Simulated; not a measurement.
**ZnPt (101): surface energy and levels**

Aim: for ZnPt, relax the bulk, then cut the (101) surface, relax it and get its surface energy and levels.

Method: DFT PBE, scalar-relativistic, plane waves, PAW.

1 further run of the same task is left out (it didn't finish).

## (1) The starting structure

It takes space group P4/mmm (No. 123, tetragonal). The conventional cell has a = 2.864 Å, b = 2.864 Å, c = 3.510 Å, α = 90.00°, β = 90.00°, γ = 90.00°. Zn (site symmetry 4/mmm) has 8 Pt at 2.68 Å and 4 Zn at 2.86 Å as nearest neighbours. Around Pt (site symmetry 4/mmm) lie 8 Zn at 2.68 Å and 4 Pt at 2.86 Å.

Structure file:

```
CELL_PARAMETERS angstrom
2.86400 0.00000 0.00000
0.00000 2.86400 0.00000
0.00000 0.00000 3.51000
ATOMIC_POSITIONS crystal
Zn 0.50000 0.50000 0.50000
Pt 0.00000 0.00000 0.00000
```

The structure comes from the Crystallography Open Database.

## (2) Probe: one point at the start

Input file input.yaml:

```yaml
crystal:
  lattice:
    - [2.8640012945, 0.0, 0.0]
    - [0.0, 2.8640012945, 0.0]
    - [0.0, 0.0, 3.5100015865]
  atoms:
    - { symbol: Zn, position: [0.5, 0.5, 0.5] }
    - { symbol: Pt, position: [0.0, 0.0, 0.0] }
basis:
  ecutwfc: 420
kpoints:
  mp_grid: { grid: [6, 6, 6] }
hamiltonian:
  xc: pbe
scf:
  occupations: { method: gaussian, width: 0.1 }
output:
  forces: true
  stress: true
  eigenvalues: true
```

The run is started by

```console
> dft run input.yaml --threads 4 --pin off --max-ram 10240MiB --backend cpu --events-out ev --progress --plain --runs-dir out
```

Standard output (excerpt; [...] marks lines left out):

```text
[...]
SCF converged after 6 iterations
Free energy (F): -15843.161127 eV
[...]
E sigma→0 (E₀):  -15843.158873 eV
Entropy (-TS):   -0.004507 eV (-2.254 meV/atom)
Fermi energy:    18.086687 eV
[...]
--- Forces (eV/Å), atoms counted from 1 ---
  atom   1  Zn    -0.00000000    -0.00000000     0.00000000
  atom   2  Pt    -0.00000000     0.00000000     0.00000000
[...]
--- Stress (GPa, compression-positive) ---
        1.936527       0.000000       0.000000
        0.000000       1.936527       0.000000
        0.000000       0.000000       3.435792
  P = ⅓ Tr σ = 2.4363 GPa (24.363 kbar)
--- Band table (eV; the first three rows and the last of 40) ---
  k-point 0: bands = ["-80.3207", "-34.5400", "-34.4919", "-34.4919", "7.5792", "10.2541", "10.3048", "11.0548", "11.0548", "11.2842", "13.3437", "13.9680", "16.4201", "16.4201", "16.9648", "20.4005", "26.3226", "26.3226", "26.8221"]
[...]
```

Wall time 0.43 s (4 threads of Arm Neoverse V2, shared host); peak memory 0.3 GiB.

Read-out: pressure 2.4 GPa, largest force 0.00 eV/Å, gap on this mesh none (metal). By this gap the next run takes a mesh of 14×14×12.

## (3) Relaxing cell and atoms

Changes to input.yaml since step 2:

```diff
@@ -11,3 +11,3 @@
 kpoints:
-  mp_grid: { grid: [6, 6, 6] }
+  mp_grid: { grid: [14, 14, 12] }
 hamiltonian:
@@ -20 +20,6 @@
   eigenvalues: true
+relax:
+  adjacent_minimum: "off"
+  f_tol: 0.005
+  max_steps: 80
+  cell: { stress_tol: 0.05 }
```

The run is started by

```console
> dft run input.yaml --threads 4 --pin off --max-ram 10240MiB --backend cpu --events-out ev --progress --plain --runs-dir out
```

Standard output:

```text
Warning: RAYON_NUM_THREADS=4 ignored (pool sized by the plan → 4); use --threads N
Engine: dft, aarch64-unknown-linux-gnu
Pseudopotentials: kind: paw
Pseudopotential: Zn, paw, valence charge 12, recommended cutoff 420 eV (normal), Zn.paw
Pseudopotential: Pt, paw, valence charge 18, recommended cutoff 420 eV (normal), Pt.paw
Functional definition: PBE
  parameter kappa = 0.804
  parameter beta = 0.06672455060314922
  exchange = pbe_x(kappa = kappa, mu = beta*pi^2/3)
  correlation = pbe_c(beta = beta)
Crystal: 2 atoms, lattice volume = 28.791 Å³
Basis set: ecut = 420 eV, 559 PW (Γ), exchange–correlation on 40×40×48 points (8 copies of the dense FFT grid, shifted against one another)
Bands: 19, of which v1, the nominal top of the filled ones, is band 15 counted from 1 (14 counted from 0)
Symmetry: 16 space group operations
Space group: P4/mmm (ITA 123), of the structure as read, at distance tolerance 3.1e-5 Å
k-points: 252 of 2352
Non-local potential: Zn, projectors of the file, l = 0: 2, l = 1: 2, l = 2: 3, l = 3: 1
Non-local potential: Pt, projectors of the file, l = 0: 3, l = 1: 2, l = 2: 2, l = 3: 1
PAW form: soft (Blöchl's): semilocal exchange-correlation on the pseudo side does not see the compensation charge
PAW one-centre angular grid: Zn, 590 points (default); XC on 64 Gauss nodes
PAW one-centre angular grid: Pt, 590 points (default); XC on 64 Gauss nodes
Initial density: superposition of atomic densities (neutral atoms: chi_scale 0, normalization atom), corrected by the library's trained network
Initial wavefunctions: pseudopotential atomic-orbital guess
Functional: x = pbe(κ = 0.804, μ = 0.2195149727645171), c = pbe(β = 0.06672455060314922)
SCF iter   1: F=—  HF=-15843.163560 eV  |F-HF|=—  |Δ(HF+E_count)|=         —  Δρ=4.39e-3  dr2=4.79e-3  ethr=1.77e-3  ⟨swp⟩=4.9  Hψ=20490  notcnv=0
preconditioner: auto → none  [metal: Δε(μ)=0.016 eV  Ē_g=11.683 eV  σ=0.100 eV  W_gap=0.09  n_scr=6 (ndim 8)  ℏωp=32.5 eV  f_vac=0.000  D(μ)=0.44/eV (n_scr^D=0)  sad-step TF]
SCF iter   2: F=—  HF=-15843.164263 eV  |F-HF|=—  |Δ(HF+E_count)|=   7.03e-4  Δρ=2.60e-3  dr2=2.39e-3  ethr=1.60e-5  ⟨swp⟩=2.0  Hψ=8044  notcnv=0
SCF iter   3: F=—  HF=-15843.163777 eV  |F-HF|=—  |Δ(HF+E_count)|=   4.86e-4  Δρ=5.15e-4  dr2=4.11e-5  ethr=7.95e-6  ⟨swp⟩=2.0  Hψ=6250  notcnv=0
SCF iter   4: F=—  HF=-15843.163755 eV  |F-HF|=—  |Δ(HF+E_count)|=   2.25e-5  Δρ=2.37e-4  dr2=9.79e-6  ethr=1.37e-7  ⟨swp⟩=2.0  Hψ=7505  notcnv=0
SCF iter   5: F=—  HF=-15843.163750 eV  |F-HF|=—  |Δ(HF+E_count)|=   4.34e-6  Δρ=4.90e-5  dr2=3.38e-7  ethr=3.26e-8  ⟨swp⟩=2.0  Hψ=6966  notcnv=0
SCF iter   6: F=-15843.163750 eV  HF=-15843.163750 eV  |F-HF|=3.35e-10  |Δ(HF+E_count)|=   1.45e-7  Δρ=6.59e-6  dr2=7.96e-9  ethr=3.33e-10  ⟨swp⟩=5.3  Hψ=20919  notcnv=0
SCF 1 converged in 6 iterations: F = -15843.163750 eV  dr2 = 7.96e-9
relax step   1: F+E_penalty+E_count = -15843.16375038 eV  Δ(F+E_penalty+E_count) = +0.000e0 eV  max|allowed force component| = 1.114e-29 eV/Å  Δτ_max = 0.0000 Å  P = +2.483 GPa  Ω = 28.791 Å³  (6 SCF iters, dr2 threshold 1.00e-7 eV, accepted)
Crystal: 2 atoms, lattice volume = 29.387 Å³
Basis set: ecut = 420 eV, 575 PW (Γ), exchange–correlation on 40×40×48 points (8 copies of the dense FFT grid, shifted against one another)
Initial density: handed on by an earlier stage of this run
Initial wavefunctions: those handed on with the density
iter 1 solved again at ethr=6.31e-6 eV; its pass at ethr=3.10e-3 eV (dr2=1.89e-3 eV) is discarded
SCF iter   1: F=—  HF=-15843.166023 eV  |F-HF|=—  |Δ(HF+E_count)|=         —  Δρ=2.24e-3  dr2=2.16e-3  ethr=6.31e-6  ⟨swp⟩=1.2  Hψ=26080  notcnv=0
preconditioner: auto → none  [metal: Δε(μ)=0.045 eV  Ē_g=11.498 eV  σ=0.100 eV  W_gap=0.25  n_scr=6 (ndim 8)  ℏωp=32.1 eV  f_vac=0.000  D(μ)=0.41/eV (n_scr^D=0)]
SCF iter   2: F=—  HF=-15843.165556 eV  |F-HF|=—  |Δ(HF+E_count)|=   4.67e-4  Δρ=7.52e-4  dr2=1.35e-4  ethr=6.31e-6  ⟨swp⟩=2.0  Hψ=5521  notcnv=0
SCF iter   3: F=—  HF=-15843.165505 eV  |F-HF|=—  |Δ(HF+E_count)|=   5.04e-5  Δρ=1.79e-4  dr2=6.65e-6  ethr=4.52e-7  ⟨swp⟩=2.1  Hψ=7650  notcnv=0
SCF iter   4: F=—  HF=-15843.165505 eV  |F-HF|=—  |Δ(HF+E_count)|=   3.26e-7  Δρ=7.71e-5  dr2=9.14e-7  ethr=2.22e-8  ⟨swp⟩=2.1  Hψ=7461  notcnv=0
iter 5 did not close the SCF: its close was put off for the readings that it lacked (scf_convergence_deferred on its scf_iter line)
SCF iter   5: F=-15843.165505 eV  HF=-15843.165505 eV  |F-HF|=6.65e-9  |Δ(HF+E_count)|=   3.26e-7  Δρ=1.42e-5  dr2=1.85e-8  ethr=3.05e-9  ⟨swp⟩=2.1  Hψ=6858  notcnv=0
SCF iter   6: F=-15843.165505 eV  HF=-15843.165505 eV  |F-HF|=9.82e-11  |Δ(HF+E_count)|=   1.11e-8  Δρ=1.43e-6  dr2=1.98e-10  ethr=6.17e-11  ⟨swp⟩=2.2  Hψ=16263  notcnv=0
SCF 2 converged in 6 iterations: F = -15843.165505 eV  dr2 = 1.98e-10
relax step   2: F+E_penalty+E_count = -15843.16550482 eV  Δ(F+E_penalty+E_count) = -1.754e-3 eV  max|allowed force component| = 2.130e-29 eV/Å  Δτ_max = 0.0000 Å  P = -1.190 GPa  Ω = 29.387 Å³  energy of the carried Pulay correction = -4.725e-4 eV  (6 SCF iters, dr2 threshold 2.00e-7 eV, accepted)
Crystal: 2 atoms, lattice volume = 29.191 Å³
iter 1 solved again at ethr=7.38e-7 eV; its pass at ethr=3.10e-3 eV (dr2=2.22e-4 eV) is discarded
SCF iter   1: F=—  HF=-15843.166527 eV  |F-HF|=—  |Δ(HF+E_count)|=         —  Δρ=7.49e-4  dr2=2.28e-4  ethr=7.38e-7  ⟨swp⟩=2.0  Hψ=25685  notcnv=0
preconditioner: auto → none  [metal: Δε(μ)=0.061 eV  Ē_g=11.555 eV  σ=0.100 eV  W_gap=0.32  n_scr=6 (ndim 8)  ℏωp=32.2 eV  f_vac=0.000  D(μ)=0.41/eV (n_scr^D=0)]
SCF iter   2: F=—  HF=-15843.166482 eV  |F-HF|=—  |Δ(HF+E_count)|=   4.45e-5  Δρ=2.55e-4  dr2=1.35e-5  ethr=7.38e-7  ⟨swp⟩=2.0  Hψ=5569  notcnv=0
SCF iter   3: F=—  HF=-15843.166459 eV  |F-HF|=—  |Δ(HF+E_count)|=   2.29e-5  Δρ=6.37e-5  dr2=1.02e-6  ethr=4.51e-8  ⟨swp⟩=2.1  Hψ=8278  notcnv=0
iter 4 did not close the SCF: its close was put off for the readings that it lacked (scf_convergence_deferred on its scf_iter line)
SCF iter   4: F=-15843.166459 eV  HF=-15843.166459 eV  |F-HF|=8.55e-8  |Δ(HF+E_count)|=   9.76e-8  Δρ=2.17e-5  dr2=7.07e-8  ethr=3.41e-9  ⟨swp⟩=2.0  Hψ=7217  notcnv=0
iter 5 did not close the SCF: its close was put off for the readings that it lacked (scf_convergence_deferred on its scf_iter line)
SCF iter   5: F=-15843.166459 eV  HF=-15843.166459 eV  |F-HF|=3.87e-10  |Δ(HF+E_count)|=   2.05e-8  Δρ=4.70e-6  dr2=2.07e-9  ethr=2.36e-10  ⟨swp⟩=2.0  Hψ=6708  notcnv=0
SCF iter   6: F=-15843.166459 eV  HF=-15843.166459 eV  |F-HF|=3.27e-11  |Δ(HF+E_count)|=   1.29e-9  Δρ=7.55e-7  dr2=8.20e-11  ethr=6.89e-12  ⟨swp⟩=2.0  Hψ=14946  notcnv=0
SCF 3 converged in 6 iterations: F = -15843.166459 eV  dr2 = 8.20e-11
relax step   3: F+E_penalty+E_count = -15843.16645927 eV  Δ(F+E_penalty+E_count) = -9.545e-4 eV  max|allowed force component| = 3.313e-29 eV/Å  Δτ_max = 0.0000 Å  P = -0.027 GPa  Ω = 29.191 Å³  energy of the carried Pulay correction = -3.181e-4 eV  (6 SCF iters, dr2 threshold 2.00e-7 eV, accepted)
Crystal: 2 atoms, lattice volume = 29.186 Å³
iter 1 solved again at ethr=3.01e-9 eV; its pass at ethr=3.10e-3 eV (dr2=9.04e-7 eV) is discarded
SCF iter   1: F=—  HF=-15843.166484 eV  |F-HF|=—  |Δ(HF+E_count)|=         —  Δρ=4.37e-5  dr2=2.74e-7  ethr=3.01e-9  ⟨swp⟩=3.2  Hψ=27835  notcnv=0
preconditioner: auto → none  [metal: Δε(μ)=0.064 eV  Ē_g=11.557 eV  σ=0.100 eV  W_gap=0.34  n_scr=6 (ndim 8)  ℏωp=32.2 eV  f_vac=0.000  D(μ)=0.41/eV (n_scr^D=0)]
SCF iter   2: F=—  HF=-15843.166468 eV  |F-HF|=—  |Δ(HF+E_count)|=   1.53e-5  Δρ=2.01e-5  dr2=4.01e-8  ethr=9.14e-10  ⟨swp⟩=1.4  Hψ=5240  notcnv=0
iter 3 did not close the SCF: its close was put off for the readings that it lacked (scf_convergence_deferred on its scf_iter line)
SCF iter   3: F=-15843.166468 eV  HF=-15843.166468 eV  |F-HF|=7.68e-10  |Δ(HF+E_count)|=   2.25e-9  Δρ=3.55e-6  dr2=1.76e-9  ethr=1.34e-10  ⟨swp⟩=1.0  Hψ=4809  notcnv=0
iter 4 did not close the SCF: its close was put off for the readings that it lacked (scf_convergence_deferred on its scf_iter line)
SCF iter   4: F=-15843.166468 eV  HF=-15843.166468 eV  |F-HF|=1.20e-10  |Δ(HF+E_count)|=  5.09e-11  Δρ=6.41e-7  dr2=5.77e-11  ethr=5.88e-12  ⟨swp⟩=2.0  Hψ=7494  notcnv=0
iter 5 did not close the SCF: its close was put off for the readings that it lacked (scf_convergence_deferred on its scf_iter line)
SCF iter   5: F=-15843.166468 eV  HF=-15843.166468 eV  |F-HF|=5.46e-12  |Δ(HF+E_count)|=  2.91e-11  Δρ=2.53e-7  dr2=8.20e-12  ethr=1.00e-12  ⟨swp⟩=2.0  Hψ=6147  notcnv=0
SCF iter   6: F=-15843.166468 eV  HF=-15843.166468 eV  |F-HF|=1.82e-12  |Δ(HF+E_count)|=    0.00e0  Δρ=4.93e-8  dr2=2.71e-13  ethr=1.00e-12  ⟨swp⟩=1.9  Hψ=12433  notcnv=0
SCF 4 converged in 6 iterations: F = -15843.166468 eV  dr2 = 2.71e-13
relax step   4: F+E_penalty+E_count = -15843.16646849 eV  Δ(F+E_penalty+E_count) = -9.222e-6 eV  max|allowed force component| = 1.479e-30 eV/Å  Δτ_max = 0.0000 Å  P = +0.009 GPa  Ω = 29.186 Å³  energy of the carried Pulay correction = -3.137e-4 eV  (6 SCF iters, dr2 threshold 7.74e-9 eV, accepted)
Initial wavefunctions: pseudopotential atomic-orbital guess (no wavefunctions were taken with the density)
iter 1 solved again at ethr=3.15e-8 eV; its pass at ethr=3.10e-3 eV (dr2=9.45e-6 eV) is discarded
SCF iter   1: F=—  HF=-15843.166763 eV  |F-HF|=—  |Δ(HF+E_count)|=         —  Δρ=2.23e-4  dr2=3.77e-7  ethr=3.15e-8  ⟨swp⟩=3.0  Hψ=34672  notcnv=0
SCF iter   2: F=—  HF=-15843.166782 eV  |F-HF|=—  |Δ(HF+E_count)|=   1.82e-5  Δρ=1.15e-4  dr2=1.93e-7  ethr=1.26e-9  ⟨swp⟩=2.0  Hψ=6541  notcnv=0
SCF iter   3: F=—  HF=-15843.166791 eV  |F-HF|=—  |Δ(HF+E_count)|=   9.39e-6  Δρ=2.64e-5  dr2=3.77e-8  ethr=6.44e-10  ⟨swp⟩=2.0  Hψ=6706  notcnv=0
SCF iter   4: F=—  HF=-15843.166791 eV  |F-HF|=—  |Δ(HF+E_count)|=   3.75e-7  Δρ=3.48e-6  dr2=2.09e-10  ethr=1.26e-10  ⟨swp⟩=2.0  Hψ=7226  notcnv=0
iter 5 did not close the SCF: its close was put off for the readings that it lacked (scf_convergence_deferred on its scf_iter line)
SCF iter   5: F=-15843.166791 eV  HF=-15843.166791 eV  |F-HF|=3.75e-10  |Δ(HF+E_count)|=   8.61e-9  Δρ=7.31e-7  dr2=9.52e-12  ethr=1.00e-12  ⟨swp⟩=1.2  Hψ=4919  notcnv=0
SCF iter   6: F=-15843.166791 eV  HF=-15843.166791 eV  |F-HF|=1.82e-12  |Δ(HF+E_count)|=  3.77e-10  Δρ=2.84e-8  dr2=1.75e-13  ethr=1.00e-12  ⟨swp⟩=4.0  Hψ=20419  notcnv=0
SCF 5 converged in 6 iterations: F = -15843.166791 eV  dr2 = 1.75e-13
relax step   5: F+E_penalty+E_count = -15843.16679145 eV  Δ(F+E_penalty+E_count) = -3.230e-4 eV  max|allowed force component| = 9.861e-32 eV/Å  Δτ_max = 0.0000 Å  P = +0.005 GPa  Ω = 29.186 Å³  stress off target by 2.98e-2 GPa  SCF on the basis re-selected at this cell (its energy is not comparable with the rows above)  (6 SCF iters)
basis re-selected at this cell: Δ(F+E_penalty+E_count) = -3.230e-4 eV, ΔP = -0.003 GPa vs the last step (what re-selecting the basis moved, of the pressure what is left beyond the Pulay correction that the steps carried, after the strain that the cell walked since its last selection, with what the two solves' SCF thresholds leave and, on support functions, any second-order correction that the steps lacked; it is no measure of the basis error at this ecutwfc). This SCF's stress stands 2.98e-2 GPa from its target on what of the cell is left free (relax.cell.stress_tol is 5.00e-2 GPa) and its largest allowed force component is 9.86e-32 eV/Å (relax.f_tol is 5.00e-3 eV/Å): within both
SCF converged after 6 iterations
Free energy (F): -15843.166791 eV
Harris-Foulkes:  -15843.166791 eV  (|F-HF|=1.82e-12)
Internal energy: -15843.164765 eV  (E = F + TS)
E sigma→0 (E₀):  -15843.165778 eV
Entropy (-TS):   -0.002026 eV (-1.013 meV/atom)
Fermi energy:    17.611423 eV
--- Per-component energies (eV) ---
  E_band       = -94.369977
  E_kinetic    = 770.205499
  E_local      = -3030.332514  (includes V_loc(G=0)·N_el)
  E_nonlocal   = 812.533833
  E_hartree    = 1196.607794
  E_xc         = -399.989259
  E_vxc        = -356.188365  (∫ρ·V_xc dr)
  E_paw        = -11280.936582  (= ΣΔE_a)
  E_vpaw       = -683.803873  (= ΣTr[D̂ρ^β])
  E_aug_tail   = -0.000150  (compensation charges beyond the density's cutoff)
  E_ewald      = -3911.253386
  E_smearing   = -0.002026  (= −TS)
  E_closure    = -0.000000  (closes the sum)
  Σ components = -15843.166791   (vs F -15843.166791, Δ=0.00e0)
--- Forces (eV/Å), atoms counted from 1 ---
  atom   1  Zn     0.00000000     0.00000000     0.00000000
  atom   2  Pt     0.00000000     0.00000000     0.00000000
  max |Σ_I F_I| component: 1.97e-31 eV/Å
--- Stress (GPa, compression-positive) ---
       -0.006855       0.000000       0.000000
        0.000000      -0.006855       0.000000
        0.000000       0.000000       0.029766
  P = ⅓ Tr σ = 0.0054 GPa (0.054 kbar)
--- Band table (eV; the first three rows and the last of 252) ---
  k-point 0: bands = ["-80.5700", "-34.8048", "-34.7368", "-34.7368", "7.3868", "9.9930", "10.0327", "10.7520", "10.7520", "10.9674", "13.1249", "13.7078", "16.1288", "16.1288", "16.6821", "20.0894", "25.9469", "25.9469", "26.3596"]
  k-point 1: bands = ["-80.5700", "-34.8058", "-34.7368", "-34.7368", "7.4878", "10.0167", "10.0497", "10.7583", "10.7583", "10.9703", "13.1058", "13.6741", "16.0637", "16.0637", "16.6776", "19.5534", "26.1424", "26.1424", "27.0664"]
  k-point 2: bands = ["-80.5700", "-34.8087", "-34.7366", "-34.7366", "7.7864", "10.0822", "10.0974", "10.7760", "10.7760", "10.9783", "13.0524", "13.5555", "15.8918", "15.8918", "16.6654", "18.4160", "26.7045", "26.7045", "28.7255"]
  k-point 251: bands = ["-80.5569", "-34.8876", "-34.8876", "-34.7880", "10.3002", "10.4879", "10.4879", "11.0468", "11.2358", "12.0914", "12.6438", "12.6438", "16.3526", "17.7978", "20.3192", "22.7257", "22.7257", "23.1085", "24.5055"]
--- Relaxed structure (4 steps of the walk, 4 accepted, 1 SCFs on fresh bases) ---
  F+E_penalty+E_count = -15843.16679145 eV   max|allowed force component| = 9.861e-32 eV/Å   (the final SCF, on the basis selected at the relaxed cell)
  cell:  # Å, volume = 29.1860 Å³
    - [2.8773167709234837, -3.5431240331447495e-34, 0.0]
    - [-3.5993640971629206e-34, 2.8773167709234837, 0.0]
    - [0.0, 0.0, 3.525321982340531]
  atoms:
    - { symbol: Zn, position: [0.5, 0.5, 0.49999999999999994] }
    - { symbol: Pt, position: [8.40576586018734e-36, -1.0507207325234176e-36, 0.0] }
```

Run time: 8.1 s. Hardware: 4 threads of Arm Neoverse V2, shared host; peak memory 0.43 GiB.

Step by step:

| step | energy from step 1 (eV/cell) | largest force component (eV/Å) | pressure (GPa) | volume (Å³) |
| --- | --- | --- | --- | --- |
| 1 | 0.0000 | 0.0000 | 2.48 | 28.79 |
| 2 | -0.0018 | 0.0000 | -1.19 | 29.39 |
| 3 | -0.0027 | 0.0000 | -0.03 | 29.19 |
| 4 | -0.0027 | 0.0000 | 0.01 | 29.19 |
| 5 | -0.0030 | 0.0000 | 0.01 | 29.19 |

Step 1 is the start. Step 5 repeats the geometry before it on a plane-wave basis chosen anew for that cell, so its energy need not be comparable with the rows above.

|  | before | after | change |
| --- | --- | --- | --- |
| a (Å) | 2.864 | 2.877 | +0.5 % |
| b (Å) | 2.864 | 2.877 | +0.5 % |
| c (Å) | 3.510 | 3.525 | +0.4 % |
| volume (Å³/atom) | 14.40 | 14.59 | +1.4 % |
| shortest distance (Å) | 2.680 | 2.692 | +0.5 % |
| space group (0.01 Å) | P4/mmm | P4/mmm | same |

The run keeps the 16 symmetry operations of the start, so it could not have lowered the symmetry.

## (4) The bulk in the cell of the plane

Input file input.yaml:

```yaml
crystal:
  lattice:
    - [2.8773167709, 0.0, 0.0]
    - [0.0, 4.550477654, 0.0]
    - [0.0, 1.8193588519, 2.2290996317]
  atoms:
    - { symbol: Zn, position: [0.5, 0.5, 0.0] }
    - { symbol: Pt, position: [0.0, 0.0, 0.0] }
basis:
  ecutwfc: 420
kpoints:
  mp_grid: { grid: [12, 8, 15] }
hamiltonian:
  xc: pbe
scf:
  occupations: { method: gaussian, width: 0.1 }
output:
  forces: true
  stress: true
  eigenvalues: true
```

The run is started by

```console
> dft run input.yaml --threads 4 --pin off --max-ram 10240MiB --backend cpu --events-out ev --progress --plain --runs-dir out
```

Standard output (excerpt; [...] marks lines left out):

```text
Warning: crystal.symmetry: narrowed to the stabiliser of the k-point mesh — unitary ops 16 → 4; excluded 12 operations that carry a point of the 12×8×15 mesh (shift [0, 0, 0]) off the mesh (the run samples exactly the mesh kpoints.mp_grid names, as under crystal.symmetry.detect: false, [...]
Warning: RAYON_NUM_THREADS=4 ignored (pool sized by the plan → 4); use --threads N
[...]
[... 4 set-up lines as earlier in the session ...]
[...]
Crystal: 2 atoms, lattice volume = 29.186 Å³
Basis set: ecut = 420 eV, 575 PW (Γ), exchange–correlation on 40×64×40 points (8 copies of the dense FFT grid, shifted against one another)
Bands: 19, of which v1, the nominal top of the filled ones, is band 15 counted from 1 (14 counted from 0)
Symmetry: 4 space group operations
k-points: 427 of 1440
[...]
SCF iter   1: F=—  HF=-15843.167696 eV  |F-HF|=—  |Δ(HF+E_count)|=         —  Δρ=4.72e-3  dr2=5.40e-3  ethr=1.77e-3  ⟨swp⟩=4.9  Hψ=34793  notcnv=0
[...]
SCF iter   6: F=-15843.167684 eV  HF=-15843.167684 eV  |F-HF|=1.02e-9  |Δ(HF+E_count)|=   1.38e-7  Δρ=7.30e-6  dr2=9.00e-9  ethr=3.33e-10  ⟨swp⟩=5.2  Hψ=35590  notcnv=0
[...]
SCF converged after 6 iterations
Free energy (F): -15843.167684 eV
[...]
E sigma→0 (E₀):  -15843.166650 eV
Entropy (-TS):   -0.002068 eV (-1.034 meV/atom)
Fermi energy:    17.635802 eV
[...]
--- Forces (eV/Å), atoms counted from 1 ---
  atom   1  Zn     0.00000000     0.00000000     0.00000000
  atom   2  Pt     0.00000000     0.00000000     0.00000000
[...]
--- Stress (GPa, compression-positive) ---
       -0.133579      -0.000000       0.000000
       -0.000000       0.058102      -0.055750
        0.000000      -0.055750       0.045198
  P = ⅓ Tr σ = -0.0101 GPa (-0.101 kbar)
--- Band table (eV; the first three rows and the last of 427) ---
  k-point 0: bands = ["-80.5732", "-34.8051", "-34.7434", "-34.7387", "7.3868", "9.9936", "10.0336", "10.7521", "10.7539", "10.9690", "13.1215", "13.7075", "16.1260", "16.1298", "16.6785", "20.0895", "25.9469", "25.9477", "26.3597"]
[...]
```

Wall time 2.5 s (4 threads of Arm Neoverse V2, shared host); peak memory 0.46 GiB.

The bulk reference has the slab's in-plane cell, mesh and smearing. Its energy with the smearing taken to zero: -7921.5833 eV/atom.

## (5) The (101) slab

Planes are indexed in the bulk's conventional cell (P4/mmm (No. 123)), a = 2.877 Å, b = 2.877 Å, c = 3.525 Å, α = 90.00°, β = 90.00°, γ = 90.00°.

The slab is a (101) slab, 8.9 Å thick as cut, with 15 Å of vacuum; its outer planes are ZnPt (top) and ZnPt (bottom).

The slab as cut. Layers, bottom to top:

```
plane  atoms per cell  height over the lowest (Å)
    1            ZnPt                        0.00
    2            ZnPt                        2.23
    3            ZnPt                        4.46
    4            ZnPt                        6.69
    5            ZnPt                        8.92
```

[end of part 1 of 2]
